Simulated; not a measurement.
Run, TiBr3

The input, for the program (plane waves, PAW):

```yaml
crystal:
  lattice:
    - [6.443255, 0.0, 0.0]
    - [-3.221627, 5.58003, 0.0]
    - [-3.221627, 1.86001, 6.177359]
  atoms:
    - { symbol: Br, position: [0.7321, 0.9209, 0.2391] }
    - { symbol: Br, position: [0.0791, 0.5721, 0.2391] }
    - { symbol: Br, position: [0.4279, 0.2679, 0.2391] }
    - { symbol: Br, position: [0.2679, 0.0791, 0.7609] }
    - { symbol: Br, position: [0.9209, 0.4279, 0.7609] }
    - { symbol: Br, position: [0.5721, 0.7321, 0.7609] }
    - { symbol: Ti, position: [0.3336, 0.6664, 0.0008] }
    - { symbol: Ti, position: [0.6664, 0.3336, 0.9992] }
  symmetry: { tolerance: 0.0003 }
kpoints:
  mp_grid: { grid: [6, 6, 6], shift: [0, 0, 0] }
  band_path:
    path:
      - [0.0, 0.0, 0.0]
      - [0.0, 0.0, -0.5]
      - [-0.27289214, -0.27289214, -0.5]
      - [-0.27289214, -0.45421572, -0.22710786]
      - [-0.5, 0.0, 0.0]
      - [0.0, 0.0, 0.0]
      - [-0.36355393, -0.36355393, 0.0]
      - [-0.27289214, -0.36355393, -0.36355393]
      - [0.0, -0.5, -0.5]
      - [0.0, 0.0, 0.0]
    npoints: 6
magnetization:
  spin_polarized: false
scf:
  occupations: { method: fermi_dirac, width: 0.065 }
  lower_state_search: "off"
  max_iter: 200
hamiltonian:
  pseudopotentials: { kind: paw }
  xc: r2scan
basis:
  ecutwfc: 500
  fft_grid_basis: typed
output:
  forces: true
  stress: true
  eigenvalues: true
  bader: true
  populations: true
  elf: true
  write_potential: true
  volumetric_format: npy
  dos:
    e_range: [-12, 8]
    de: 0.05
    projected: { site_lists: { Br: [Br], Ti: [Ti] } }
checkpoint:
  read: saved_state
```

The run starts from an earlier solution of this cell. 

Output (shortened):

```
SCF iter   1: F=-21776.8229 eV  Δρ=6.90e-4  dr2=2.03e-3  dr2_τ=5.28e-4
SCF iter   2: F=-21776.8241 eV  Δρ=3.95e-4  dr2=4.27e-4  dr2_τ=8.07e-6
SCF iter   3: F=-21776.8242 eV  Δρ=2.17e-4  dr2=2.65e-4  dr2_τ=3.22e-6
SCF iter   4: F=-21776.8244 eV  Δρ=9.86e-5  dr2=2.30e-5  dr2_τ=2.15e-6
SCF iter   5: F=-21776.8244 eV  Δρ=2.75e-5  dr2=1.25e-6  dr2_τ=1.33e-7
SCF iter   6: F=-21776.8244 eV  Δρ=6.76e-6  dr2=7.25e-8  dr2_τ=6.02e-9
Free energy (F): -21776.8244 eV
Harris-Foulkes:  -21776.8244 eV  (|F-HF|=6.60e-8)
Internal energy: -21776.6514 eV  (E = F + TS)
E sigma→0 (E₀):  -21776.7379 eV
Entropy (-TS):   -0.1730 eV (-21.629 meV/atom)
Fermi energy:    5.6466 eV
--- Forces (eV/Å), atoms counted from 1 ---
  atom   1  Br     0.0216     0.0021     0.0574
  atom   2  Br    -0.0126     0.0176     0.0574
  atom   3  Br    -0.0090    -0.0197     0.0574
  atom   4  Br    -0.0216    -0.0021    -0.0574
  atom   5  Br     0.0126    -0.0176    -0.0574
  atom   6  Br     0.0090     0.0197    -0.0574
  atom   7  Ti     0.0000     0.0000    -0.0111
  atom   8  Ti     0.0000     0.0000     0.0111
--- Stress (GPa, compression-positive) ---
       -0.2884       0.0000       0.0000
        0.0000      -0.2884       0.0000
        0.0000       0.0000       1.0974
  P = ⅓ Tr σ = 0.1735 GPa (1.735 kbar)
--- Bader charges: 8 sites ---
  site symbol  charge [e]  shift [e]
     0     Br     -0.5868     0.0002
     1     Br     -0.5868     0.0002
     2     Br     -0.5868     0.0002
     3     Br     -0.5868     0.0002
     4     Br     -0.5868     0.0002
     5     Br     -0.5868     0.0002
     6     Ti      1.7605     0.0006
     7     Ti      1.7605     0.0006
```

Origin: a database entry at a rescaled volume. Caveats: many states at the Fermi level without spin polarisation, so a magnetic state may lie lower.

Cost: the run behind this (8 atoms in its input) took 1.8 min on one thread (processor not recorded). The program was a development build.
